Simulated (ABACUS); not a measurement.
# TePb (Pm-3m) in ABACUS: notebook

The runs below take TePb through single point, relaxation of cell and atoms, with PBE.

Everything below comes from runs of ABACUS 3.10.1. Logs are shortened: lines on timing, memory, paths and dates and some standing lists are left out, and cuts for length are marked.

### 1 The structure

The structure is cubic, space group Pm-3m (No. 221). The conventional cell has a = 4.002 Å, b = 4.002 Å, c = 4.002 Å, α = 90.00°, β = 90.00°, γ = 90.00°. Around Pb (site symmetry m-3m) lie 8 Te at 3.47 Å. Te (site symmetry m-3m) is surrounded by 8 Pb at 3.47 Å.

Measurements of this composition are mostly on another form, of space group No. 225.

### 2 Single point, PBE

Input file run_abacus.py:

```python
"""ABACUS run from a structure file: ASE reads it, the script writes STRU, KPT and INPUT."""
import re
import subprocess
import spglib
from ase import Atoms
from ase.io import read
from ase.units import Bohr

atoms = read("TePb.cif")
cell, frac, numbers = spglib.standardize_cell((atoms.cell[:], atoms.get_scaled_positions(), atoms.numbers), to_primitive=True, symprec=1e-4)
atoms = Atoms(numbers=numbers, cell=cell, scaled_positions=frac, pbc=True)  # the primitive cell
atoms = atoms[(-atoms.numbers).argsort(kind="stable")]  # ABACUS lists atoms element by element
pseudo = {'Pb': 'Pb.upf', 'Te': 'Te.upf'}
orbital = {'Pb': 'Pb_confined-atom_8au_2s2p2d.orb', 'Te': 'Te_confined-atom_8au_2s2p2d.orb'}
magmoms = None
kmesh = [6, 6, 6]
params = {
    'suffix': 'TePb',
    'calculation': 'scf',
    'basis_type': 'lcao',
    'pseudo_dir': './',
    'orbital_dir': './',
    'symmetry': 1,
    'dft_functional': 'pbe',
    'ecutwfc': 100,
    'pseudo_rcut': 10,
    'nspin': 1,
    'nbands': 25,
    'ks_solver': 'genelpa',
    'smearing_method': 'fd',
    'smearing_sigma': 0.00367493,
    'scf_thr': 1e-07,
    'scf_nmax': 100,
    'mixing_type': 'broyden',
    'mixing_beta': 0.7,
    'cal_force': 1,
    'cal_stress': 1,
    'out_mul': 1,
    'out_chg': 1,
    'out_pot': 2,
    'out_elf': 1,
}

symbols = atoms.get_chemical_symbols()
elements = list(dict.fromkeys(symbols))
lines = ["ATOMIC_SPECIES"] + [f"{e} {atoms.get_masses()[symbols.index(e)]:.4f} {pseudo[e]}" for e in elements]
if orbital:
    lines += ["", "NUMERICAL_ORBITAL"] + [orbital[e] for e in elements]
lines += ["", "LATTICE_CONSTANT", f"{1 / Bohr:.10f}", "", "LATTICE_VECTORS"]
lines += [" ".join(f"{x:.10f}" for x in v) for v in atoms.cell]
lines += ["", "ATOMIC_POSITIONS", "Direct"]
for e in elements:
    lines += ["", e, "0.0", str(symbols.count(e))]
    for i, p in enumerate(atoms.get_scaled_positions(wrap=False)):
        if symbols[i] == e:
            mag = "" if magmoms is None else " mag " + " ".join(str(x) for x in (magmoms[i] if isinstance(magmoms[i], list) else [magmoms[i]]))
            lines.append(" ".join(f"{x:.10f}" for x in p) + " 1 1 1" + mag)
open("STRU", "w").write("\n".join(lines) + "\n")
open("KPT", "w").write("K_POINTS\n0\nGamma\n%d %d %d 0 0 0\n" % tuple(kmesh))
open("INPUT", "w").write("INPUT_PARAMETERS\n" + "".join(f"{k:<20s}{v}\n" for k, v in params.items()))

done = subprocess.run(['mpirun', '-np', '4', 'abacus'])
if done.returncode:
    raise SystemExit(done.returncode)
log = open("OUT.TePb/running_scf.log").read()
print("final energy (eV):", re.findall(r"FINAL_ETOT_IS (\S+)", log))
```

Input file TePb.cif:

```cif
data_TePb
_cell_length_a 4.00228700
_cell_length_b 4.00228700
_cell_length_c 4.00228700
_cell_angle_alpha 90.00000000
_cell_angle_beta 90.00000000
_cell_angle_gamma 90.00000000
_space_group_name_H-M_alt 'Pm-3m'
_space_group_name_Hall '-P 4 2 3'
_space_group_IT_number 221
loop_
_space_group_symop_operation_xyz
'x,y,z'
'-x,-y,-z'
'-y,x,z'
'y,-x,-z'
'-x,-y,z'
'x,y,-z'
'y,-x,z'
'-y,x,-z'
'x,-y,-z'
'-x,y,z'
'-y,-x,-z'
'y,x,z'
'-x,y,-z'
'x,-y,z'
'y,x,-z'
'-y,-x,z'
'z,x,y'
'-z,-x,-y'
'z,-y,x'
'-z,y,-x'
'z,-x,-y'
'-z,x,y'
'z,y,-x'
'-z,-y,x'
'-z,x,-y'
'z,-x,y'
'-z,-y,-x'
'z,y,x'
'-z,-x,y'
'z,x,-y'
'-z,y,x'
'z,-y,-x'
'y,z,x'
'-y,-z,-x'
'x,z,-y'
'-x,-z,y'
'-y,z,-x'
'y,-z,x'
'-x,z,y'
'x,-z,-y'
'-y,-z,x'
'y,z,-x'
'-x,-z,-y'
'x,z,y'
'y,-z,-x'
'-y,z,x'
'x,-z,y'
'-x,z,-y'
loop_
_atom_site_label
_atom_site_type_symbol
_atom_site_symmetry_multiplicity
_atom_site_Wyckoff_symbol
_atom_site_fract_x
_atom_site_fract_y
_atom_site_fract_z
_atom_site_occupancy
Pb1 Pb 1 a 0.0000000000 0.0000000000 0.0000000000 1
Te1 Te 1 b 0.5000000000 0.5000000000 0.5000000000 1
```

Potentials or basis: unnamed-code NC PBE, DZP LCAO (the cutoffs set its grid).

Started as:

```sh
$ OMP_NUM_THREADS=1 python run_abacus.py > log
```

running log:

```text
[... set-up lines left out ...]
 LCAO ALGORITHM --------------- ION=   1  ELEC=   1--------------------------------

 Density error is 0.0537818465548
----------------------------------------------------------
     Energy           Rydberg                 eV
----------------------------------------------------------
 E_KohnSham     -383.2987973809      -5215.0476809278
 E_Harris       -380.5506636377      -5177.6574031541
 E_Fermi        0.7224812469         9.8298616557
----------------------------------------------------------

 LCAO ALGORITHM --------------- ION=   1  ELEC=   2--------------------------------

 Density error is 0.0310450159534
----------------------------------------------------------
     Energy           Rydberg                 eV
----------------------------------------------------------
 E_KohnSham     -383.3361842926      -5215.5563559570
 E_Harris       -384.3937073420      -5229.9446951954
 E_Fermi        0.7766993231         10.5675364275
----------------------------------------------------------

 LCAO ALGORITHM --------------- ION=   1  ELEC=   3--------------------------------

 Density error is 0.00533774865318
----------------------------------------------------------
     Energy           Rydberg                 eV
----------------------------------------------------------
 E_KohnSham     -383.3491599280      -5215.7328985345
 E_Harris       -383.1467992233      -5212.9796398988
 E_Fermi        0.7576951610         10.3089715367
----------------------------------------------------------

 LCAO ALGORITHM --------------- ION=   1  ELEC=   4--------------------------------

 Density error is 0.000676879589001
----------------------------------------------------------
     Energy           Rydberg                 eV
----------------------------------------------------------
 E_KohnSham     -383.3492616188      -5215.7342821084
 E_Harris       -383.3403328333      -5215.6127997498
 E_Fermi        0.7606287524         10.3488850948
----------------------------------------------------------

 LCAO ALGORITHM --------------- ION=   1  ELEC=   5--------------------------------

 Density error is 7.95294948299e-05
----------------------------------------------------------
     Energy           Rydberg                 eV
----------------------------------------------------------
 E_KohnSham     -383.3492620233      -5215.7342876117
 E_Harris       -383.3478044761      -5215.7144566653
 E_Fermi        0.7608129689         10.3513914898
----------------------------------------------------------

 LCAO ALGORITHM --------------- ION=   1  ELEC=   6--------------------------------

 Density error is 1.35044456781e-05
----------------------------------------------------------
     Energy           Rydberg                 eV
----------------------------------------------------------
 E_KohnSham     -383.3492620285      -5215.7342876827
 E_Harris       -383.3488081733      -5215.7281126661
 E_Fermi        0.7608267109         10.3515784593
----------------------------------------------------------

 LCAO ALGORITHM --------------- ION=   1  ELEC=   7--------------------------------

 Density error is 2.71426536214e-06
----------------------------------------------------------
     Energy           Rydberg                 eV
----------------------------------------------------------
 E_KohnSham     -383.3492620304      -5215.7342877086
 E_Harris       -383.3493827698      -5215.7359304522
 E_Fermi        0.7608340104         10.3516777735
----------------------------------------------------------

 LCAO ALGORITHM --------------- ION=   1  ELEC=   8--------------------------------

 Density error is 5.01016499521e-08
----------------------------------------------------------
     Energy           Rydberg                 eV
----------------------------------------------------------
 E_KohnSham     -383.3492620305      -5215.7342877095
 E_KS(sigma->0) -383.3490174473      -5215.7309599853
 E_Harris       -383.3492628548      -5215.7342989257
 E_band         -19.3577141947       -263.3752133039
 E_one_elec     -127.2722651609      -1731.6280035548
 E_Hartree      81.6387787089        1110.7525682018
 E_xc           -120.6484278137      -1641.5060730074
 E_Ewald        -217.0668585986      -2953.3461239007
 E_entropy(-TS) -0.0004891663        -0.0066554485
 E_descf        0.0000000000         0.0000000000
 E_exx          0.0000000000         0.0000000000
 E_Fermi        0.7608326249         10.3516589234
----------------------------------------------------------

 charge density convergence is achieved
 final etot is -5215.7342877 eV
 EFERMI = 10.351658923 eV
The vacuum level is 8.7764403335 eV

 STATE ENERGY(eV) AND OCCUPATIONS    NSPIN == 1
 1/20 kpoint (Cartesian) = 0.0000 0.0000 0.0000 (1780 pws)
       1       -25.1569     0.00925926
       2       -25.1569     0.00925926
       3       -25.1517     0.00925926
       4       -25.1517     0.00925926
       5       -25.1517     0.00925926
       6       -6.74029     0.00925926
[... 17 lines left out ...]
      24        24.3124        0.00000
      25        24.3124        0.00000

 2/20 kpoint (Cartesian) = 0.041643 0.0000 0.0000 (1816 pws)
       1       -25.1569      0.0555556
       2       -25.1558      0.0555556
       3       -25.1519      0.0555556
       4       -25.1519      0.0555556
       5       -25.1516      0.0555556
       6       -6.73932      0.0555556
[... 17 lines left out ...]
      24        22.5833        0.00000
      25        25.1910        0.00000

 3/20 kpoint (Cartesian) = 0.083286 0.0000 0.0000 (1824 pws)
       1       -25.1568      0.0555556
       2       -25.1537      0.0555556
       3       -25.1522      0.0555556
       4       -25.1522      0.0555556
       5       -25.1516      0.0555556
       6       -6.73739      0.0555556
[... 17 lines left out ...]
      24        22.4552        0.00000
      25        26.3238        0.00000

 4/20 kpoint (Cartesian) = 0.12493 0.0000 0.0000 (1818 pws)
       1       -25.1568      0.0277778
       2       -25.1527      0.0277778
       3       -25.1523      0.0277778
       4       -25.1523      0.0277778
       5       -25.1516      0.0277778
       6       -6.73643      0.0277778
[... 17 lines left out ...]
      24        23.6735        0.00000
      25        23.7809        0.00000

 5/20 kpoint (Cartesian) = 0.041643 0.041643 0.0000 (1816 pws)
       1       -25.1563       0.111111
       2       -25.1553       0.111111
       3       -25.1521       0.111111
       4       -25.1519       0.111111
       5       -25.1518       0.111111
       6       -6.72959       0.111111
[... 17 lines left out ...]
      24        23.7056        0.00000
      25        24.9113        0.00000

 6/20 kpoint (Cartesian) = 0.083286 0.041643 0.0000 (1825 pws)
       1       -25.1561       0.222222
       2       -25.1534       0.222222
       3       -25.1523       0.222222
       4       -25.1522       0.222222
       5       -25.1518       0.222222
       6       -6.72462       0.222222
[... 17 lines left out ...]
      24        23.5383        0.00000
      25        26.3894        0.00000

[... levels at 14 further k points ...]

 correction force for each atom along direction 1 is -8.05963e-15
 correction force for each atom along direction 2 is 2.40878e-15
 correction force for each atom along direction 3 is -1.34034e-15
------------------------------------------------------------------------------------------
 TOTAL-FORCE (eV/Angstrom)
------------------------------------------------------------------------------------------
                       Pb1         0.0000000000         0.0000000000         0.0000000000
                       Te1         0.0000000000         0.0000000000         0.0000000000
------------------------------------------------------------------------------------------

----------------------------------------------------------------
 TOTAL-STRESS (KBAR)
----------------------------------------------------------------
        10.8471022245        -0.0000000000         0.0000000000
         0.0000000000        10.8471022245        -0.0000000000
        -0.0000000000        -0.0000000000        10.8471022245
----------------------------------------------------------------
 TOTAL-PRESSURE: 10.847102 KBAR

 --------------------------------------------
 !FINAL_ETOT_IS -5215.7342877095343283 eV
 --------------------------------------------
```

It took 3.1 s on 4 MPI ranks of AMD EPYC 9R45 (Zen 5), shared host; peak memory 0.4 GiB.

What came out:

| Item | Value |
| --- | --- |
| Free energy | -5215.7343 eV |
| Pressure | 1.1 GPa |
| Band gap on the k mesh | none (metal or under the smearing width) |
| Mulliken charges | Pb +0.03; Te -0.03 e |

Caveat: the atomic orbitals were generated for these runs and aren't a published set; Mulliken charges move with the basis; the basis of atomic orbitals isn't converged, which shifts pressures, moduli and gaps. Spin-orbit coupling is left out, which matters for the levels of Pb, Te.

### 3 Relaxation of cell and atoms, PBE

Input file INPUT:

```
INPUT_PARAMETERS
suffix              TePb
calculation         cell-relax
basis_type          lcao
pseudo_dir          ./
orbital_dir         ./
symmetry            1
dft_functional      pbe
ecutwfc             100
pseudo_rcut         10
nspin               1
nbands              19
ks_solver           genelpa
smearing_method     fd
smearing_sigma      0.00367493
scf_thr             1e-07
scf_nmax            100
mixing_type         broyden
mixing_beta         0.7
cal_force           1
cal_stress          1
out_mul             1
relax_nmax          60
force_thr_ev        0.01
relax_method        cg
out_stru            1
stress_thr          0.5
```

Input file STRU:

```
ATOMIC_SPECIES
Pb 207.2000 Pb.upf
Te 127.6000 Te.upf

NUMERICAL_ORBITAL
Pb_confined-atom_8au_2s2p2d.orb
Te_confined-atom_8au_2s2p2d.orb

LATTICE_CONSTANT
7.5632263022

LATTICE_VECTORS
1.0000000000 0.0000000000 0.0000000000
0.0000000000 1.0000000000 0.0000000000
0.0000000000 0.0000000000 1.0000000000

ATOMIC_POSITIONS
Cartesian

Pb
0.0
1
0.0000000000 0.0000000000 0.0000000000 1 1 1

Te
0.0
1
0.5000000000 0.5000000000 0.5000000000 1 1 1
```

Input file KPT:

```
K_POINTS
0
Gamma
6 6 6 0 0 0
```

Potentials or basis: unnamed-code NC PBE, DZP LCAO (the cutoffs set its grid).

Started as:

```sh
$ OMP_NUM_THREADS=1 mpirun -np 4 abacus > log
```

Wall time 16 s (4 MPI ranks of AMD EPYC 9R45 (Zen 5), shared host); peak memory 0.44 GiB.

The run converged. Its results:

```
Free energy                            : -5216.4350 eV
Relaxed volume                         : 52.39 Å³/atom
Relaxed cell                           : a = 4.714 Å, b = 4.714 Å, c = 4.714 Å, α = 90.00°, β = 90.00°, γ = 90.00°
Space group after relaxing (to 0.05 Å) : Pm-3m (No. 221)
Energy gained by relaxing              : 350.3 meV/atom
Ionic steps                            : 11
Pressure after relaxing                : 0.0 GPa
Mulliken charges                       : Pb +0.26; Te -0.26 e
```

The path:
| step | energy change (eV) | largest force (eV/Å) | pressure (GPa) | volume (Å³) |
| --- | --- | --- | --- | --- |
| 1 | 0.0000 | 0.0000 | 1.08 | 64.11 |
| 2 | -0.0164 | 0.0000 | 1.43 | 66.22 |
| 3 | -0.1079 | 0.0000 | 3.04 | 72.83 |
| 4 | -0.4682 | 0.0000 | 3.99 | 87.33 |
| 5 | -0.5070 | 0.0000 | -3.34 | 121.86 |
| 6 | -0.5741 | 0.0000 | -2.81 | 118.36 |
| 7 | -0.6865 | 0.0000 | -1.02 | 109.15 |
| 8 | -0.5772 | 0.0000 | 3.11 | 92.19 |
| 9 | -0.7005 | 0.0000 | 0.14 | 104.21 |
| 10 | -0.7006 | 0.0000 | 0.09 | 104.41 |
| 11 | -0.7007 | 0.0000 | 0.00 | 104.78 |

Final structure:
```cif
data_structure
_symmetry_space_group_name_H-M 'P 1'
_symmetry_Int_Tables_number 1
_cell_length_a 4.7144
_cell_length_b 4.7144
_cell_length_c 4.7144
_cell_angle_alpha 90.000
_cell_angle_beta 90.000
_cell_angle_gamma 90.000
_cell_volume 104.78
loop_
_atom_site_label
_atom_site_type_symbol
_atom_site_fract_x
_atom_site_fract_y
_atom_site_fract_z
_atom_site_occupancy
Pb1 Pb 0.00000 0.00000 0.00000 1
Te1 Te 0.50000 0.50000 0.50000 1
```

Caveat: the atomic orbitals were generated for these runs and aren't a published set; the volume moved by over 15 %; Mulliken charges move with the basis; the basis of atomic orbitals isn't converged, which shifts pressures, moduli and gaps. The run has no spin-orbit coupling, so splittings on Pb, Te are missing.
